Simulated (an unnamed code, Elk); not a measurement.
Files that Elk wrote for Ni₃Sn, in atomic units. Method: DFT, PBE, all-electron APW+lo, Dirac cores, scalar-relativistic bands (Elk 11.2.3 with local patches).

```xyz
4
Lattice="0.0000 2.9323 2.9323 2.9323 0.0000 2.9323 2.9323 2.9323 0.0000" Properties=species:S:1:pos:R:3 pbc="T T T"
Ni    2.9323    2.9323    2.9323
Ni    1.4662    1.4662    1.4662
Ni    4.3985    4.3985    4.3985
Sn    0.0000    0.0000    0.0000
```

Structure from Materials Project entry mp-11523 (possibly hypothetical), not relaxed further.

The runs use a Γ-centred 9×9×9 k mesh, Fermi–Dirac smearing of 0.0272 eV, R·Kmax = 8 on the mean sphere radius, lmax = 10, no spin polarisation; the unnamed code's LAPW agrees with Elk's plain run of this crystal in finding no gap (where the two part, Elk's levels and gaps are left out).

Spin polarisation is left out, and whether a magnetic state lies lower isn't shown here.

LINENGY.OUT

```
Species : 1 (Ni), atom : 1
 APW functions :
  l = 0, energy derivative = 0 :   0.1500000000    
  l = 1, energy derivative = 0 :   0.1500000000    
  l = 2, energy derivative = 0 :   0.1500000000    
  l = 3, energy derivative = 0 :   0.1500000000    
  l = 4, energy derivative = 0 :   0.1500000000    
  l = 5, energy derivative = 0 :   0.1500000000    
  l = 6, energy derivative = 0 :   0.1500000000    
  l = 7, energy derivative = 0 :   0.1500000000    
  l = 8, energy derivative = 0 :   0.1500000000    
  l = 9, energy derivative = 0 :   0.1500000000    
  l = 10, energy derivative = 0 :   0.1500000000    
 local-orbital functions :
  l.o. = 1, l = 0, energy derivative = 0 :   0.1500000000    
  l.o. = 1, l = 0, energy derivative = 1 :   0.1500000000    
  l.o. = 2, l = 1, energy derivative = 0 :   0.1500000000    
  l.o. = 2, l = 1, energy derivative = 1 :   0.1500000000    
  l.o. = 3, l = 2, energy derivative = 0 :   0.1500000000    
  l.o. = 3, l = 2, energy derivative = 1 :   0.1500000000    
  l.o. = 4, l = 1, energy derivative = 0 :   0.1500000000    
  l.o. = 4, l = 1, energy derivative = 0 :   -1.948719429    
  l.o. = 5, l = 2, energy derivative = 0 :   0.1500000000    
  l.o. = 5, l = 2, energy derivative = 0 :   0.3589084670    
  l.o. = 6, l = 2, energy derivative = 0 :   0.1500000000    
  l.o. = 6, l = 2, energy derivative = 1 :   0.1500000000    
  l.o. = 6, l = 2, energy derivative = 2 :   0.1500000000    
Species : 1 (Ni), atom : 2
 APW functions :
  l = 0, energy derivative = 0 :   0.1500000000    
  l = 1, energy derivative = 0 :   0.1500000000    
  l = 2, energy derivative = 0 :   0.1500000000    
  l = 3, energy derivative = 0 :   0.1500000000    
  l = 4, energy derivative = 0 :   0.1500000000    
  l = 5, energy derivative = 0 :   0.1500000000    
  l = 6, energy derivative = 0 :   0.1500000000    
  l = 7, energy derivative = 0 :   0.1500000000    
  l = 8, energy derivative = 0 :   0.1500000000    
  l = 9, energy derivative = 0 :   0.1500000000    
  l = 10, energy derivative = 0 :   0.1500000000    
 local-orbital functions :
  l.o. = 1, l = 0, energy derivative = 0 :   0.1500000000    
  l.o. = 1, l = 0, energy derivative = 1 :   0.1500000000    
  l.o. = 2, l = 1, energy derivative = 0 :   0.1500000000    
  l.o. = 2, l = 1, energy derivative = 1 :   0.1500000000    
  l.o. = 3, l = 2, energy derivative = 0 :   0.1500000000    
  l.o. = 3, l = 2, energy derivative = 1 :   0.1500000000    
  l.o. = 4, l = 1, energy derivative = 0 :   0.1500000000    
  l.o. = 4, l = 1, energy derivative = 0 :   -1.958713745    
  l.o. = 5, l = 2, energy derivative = 0 :   0.1500000000    
  l.o. = 5, l = 2, energy derivative = 0 :   0.3476646523    
  l.o. = 6, l = 2, energy derivative = 0 :   0.1500000000    
  l.o. = 6, l = 2, energy derivative = 1 :   0.1500000000    
  l.o. = 6, l = 2, energy derivative = 2 :   0.1500000000    
Species : 1 (Ni), atom : 3
 APW functions :
  l = 0, energy derivative = 0 :   0.1500000000    
  l = 1, energy derivative = 0 :   0.1500000000    
  l = 2, energy derivative = 0 :   0.1500000000    
  l = 3, energy derivative = 0 :   0.1500000000    
  l = 4, energy derivative = 0 :   0.1500000000    
  l = 5, energy derivative = 0 :   0.1500000000    
  l = 6, energy derivative = 0 :   0.1500000000    
  l = 7, energy derivative = 0 :   0.1500000000    
  l = 8, energy derivative = 0 :   0.1500000000    
  l = 9, energy derivative = 0 :   0.1500000000    
  l = 10, energy derivative = 0 :   0.1500000000    
 local-orbital functions :
  l.o. = 1, l = 0, energy derivative = 0 :   0.1500000000    
  l.o. = 1, l = 0, energy derivative = 1 :   0.1500000000    
  l.o. = 2, l = 1, energy derivative = 0 :   0.1500000000    
  l.o. = 2, l = 1, energy derivative = 1 :   0.1500000000    
  l.o. = 3, l = 2, energy derivative = 0 :   0.1500000000    
  l.o. = 3, l = 2, energy derivative = 1 :   0.1500000000    
  l.o. = 4, l = 1, energy derivative = 0 :   0.1500000000    
  l.o. = 4, l = 1, energy derivative = 0 :   -1.958713745    
  l.o. = 5, l = 2, energy derivative = 0 :   0.1500000000    
  l.o. = 5, l = 2, energy derivative = 0 :   0.3476646523    
  l.o. = 6, l = 2, energy derivative = 0 :   0.1500000000    
  l.o. = 6, l = 2, energy derivative = 1 :   0.1500000000    
  l.o. = 6, l = 2, energy derivative = 2 :   0.1500000000    
Species : 2 (Sn), atom : 1
 APW functions :
  l = 0, energy derivative = 0 :   0.1500000000    
  l = 1, energy derivative = 0 :   0.1500000000    
  l = 2, energy derivative = 0 :   0.1500000000    
  l = 3, energy derivative = 0 :   0.1500000000    
  l = 4, energy derivative = 0 :   0.1500000000    
  l = 5, energy derivative = 0 :   0.1500000000    
  l = 6, energy derivative = 0 :   0.1500000000    
  l = 7, energy derivative = 0 :   0.1500000000    
  l = 8, energy derivative = 0 :   0.1500000000    
  l = 9, energy derivative = 0 :   0.1500000000    
  l = 10, energy derivative = 0 :   0.1500000000    
 local-orbital functions :
  l.o. = 1, l = 0, energy derivative = 0 :   0.1500000000    
  l.o. = 1, l = 0, energy derivative = 1 :   0.1500000000    
  l.o. = 2, l = 1, energy derivative = 0 :   0.1500000000    
  l.o. = 2, l = 1, energy derivative = 1 :   0.1500000000    
  l.o. = 3, l = 2, energy derivative = 0 :   0.1500000000    
  l.o. = 3, l = 2, energy derivative = 1 :   0.1500000000    
  l.o. = 4, l = 1, energy derivative = 0 :   0.1500000000    
  l.o. = 4, l = 1, energy derivative = 0 :   -2.754901683    
  l.o. = 5, l = 2, energy derivative = 0 :   0.1500000000    
  l.o. = 5, l = 2, energy derivative = 0 :  -0.4038165884
```

EVALCORE.OUT

```
Species :    1 (Ni), atom :    1
 n =  1, l =  0, k =  1 :   -301.0532059    
 n =  2, l =  0, k =  1 :   -35.38967009    
 n =  2, l =  1, k =  1 :   -30.78251525    
 n =  2, l =  1, k =  2 :   -30.13986941    
 n =  3, l =  0, k =  1 :   -3.403740195    
Species :    1 (Ni), atom :    2
 n =  1, l =  0, k =  1 :   -301.0620283    
 n =  2, l =  0, k =  1 :   -35.39901736    
 n =  2, l =  1, k =  1 :   -30.79181794    
 n =  2, l =  1, k =  2 :   -30.14917649    
 n =  3, l =  0, k =  1 :   -3.413480652    
Species :    1 (Ni), atom :    3
 n =  1, l =  0, k =  1 :   -301.0620283    
 n =  2, l =  0, k =  1 :   -35.39901736    
 n =  2, l =  1, k =  1 :   -30.79181794    
 n =  2, l =  1, k =  2 :   -30.14917649    
 n =  3, l =  0, k =  1 :   -3.413480652    
Species :    2 (Sn), atom :    1
 n =  1, l =  0, k =  1 :   -1065.035717    
 n =  2, l =  0, k =  1 :   -160.2813076    
 n =  2, l =  1, k =  1 :   -149.6775820    
 n =  2, l =  1, k =  2 :   -141.2012882    
 n =  3, l =  0, k =  1 :   -30.49710650    
 n =  3, l =  1, k =  1 :   -26.19050527    
 n =  3, l =  1, k =  2 :   -24.64260675    
 n =  3, l =  2, k =  2 :   -17.03399445    
 n =  3, l =  2, k =  3 :   -16.71447573    
 n =  4, l =  0, k =  1 :   -4.379770103
```

(1) The reference level, the Fermi level, lies at 0.37032 Ha. How far below it, in eV, is the 3s level of the first atom?

Answers

(1) 102.70 eV.

Wall-clock times with 4 atoms in the input: unnamed code, 82 s on one thread (processor not recorded). The unnamed code was a development build.
